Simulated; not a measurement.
# PtTe2: the cost of one run

Method: DFT r²SCAN+U (U_eff = 1 eV on Pt d, around-mean-field double counting), plane waves, PAW, no spin–orbit coupling unless a run says so.

The COD entry's cell or inner coordinates are ideal or old and differ from later refinements, so a difference from it is no clean test against experiment.

## 1. The starting structure

Symmetry: P-3m1, No. 164, trigonal system. The conventional cell has a = 4.018 Å, b = 4.018 Å, c = 5.212 Å, α = 90.00°, β = 90.00°, γ = 120.00°. Te (site symmetry 3m) is surrounded by 3 Pt at 2.66 Å. Around Pt (site symmetry -3m) lie 6 Te at 2.66 Å.

Structure file:

```cif
data_structure
_symmetry_space_group_name_H-M 'P 1'
_symmetry_Int_Tables_number 1
_cell_length_a 4.0180
_cell_length_b 4.0180
_cell_length_c 5.2120
_cell_angle_alpha 90.000
_cell_angle_beta 90.000
_cell_angle_gamma 120.000
_cell_volume 72.87
loop_
_atom_site_label
_atom_site_type_symbol
_atom_site_fract_x
_atom_site_fract_y
_atom_site_fract_z
_atom_site_occupancy
Te1 Te 0.33333 0.66667 0.25000 1
Te2 Te 0.66667 0.33333 0.75000 1
Pt1 Pt 0.00000 0.00000 0.00000 1
```

## 2. Ferromagnetic start, free, symmetry kept, no search

Input file input.yaml:

```yaml
crystal:
  lattice:
    - [4.01799945, 0.0, 0.0]
    - [-2.00899973, 3.4796896, 0.0]
    - [0.0, 0.0, 5.21199933]
  atoms:
    - { symbol: Te, position: [0.3333333333, 0.6666666667, 0.25] }
    - { symbol: Te, position: [0.6666666667, 0.3333333333, 0.75] }
    - { symbol: Pt, position: [0.0, 0.0, 0.0], spin: 4.0 }
basis:
  ecutwfc: 500
  ecutrho_ratio: 4
kpoints:
  mp_grid: { grid: [6, 6, 4] }
hamiltonian:
  xc: r2scan
  hubbard: { sites: [{ site: 2, l: d, u_eff: 1.0 }], double_counting: amf }
scf:
  occupations: { method: gaussian, width: 0.05 }
  lower_state_search: "off"
  max_iter: 150
output:
  forces: true
  stress: true
  eigenvalues: true
  populations: true
  hubbard: { sites: [{ site: 2, l: d }] }
magnetization:
  spin_polarized: true
```

The run is started by

```bash
dft run input.yaml --threads 4 --pin off --max-ram 6144MiB --backend cpu --events-out ev --progress --plain --runs-dir out
```

**Question.** How long does this run take on 4 threads of Arm Neoverse V1, shared host, and how much memory does it need?

About 12 s, with a peak of 0.67 GiB.
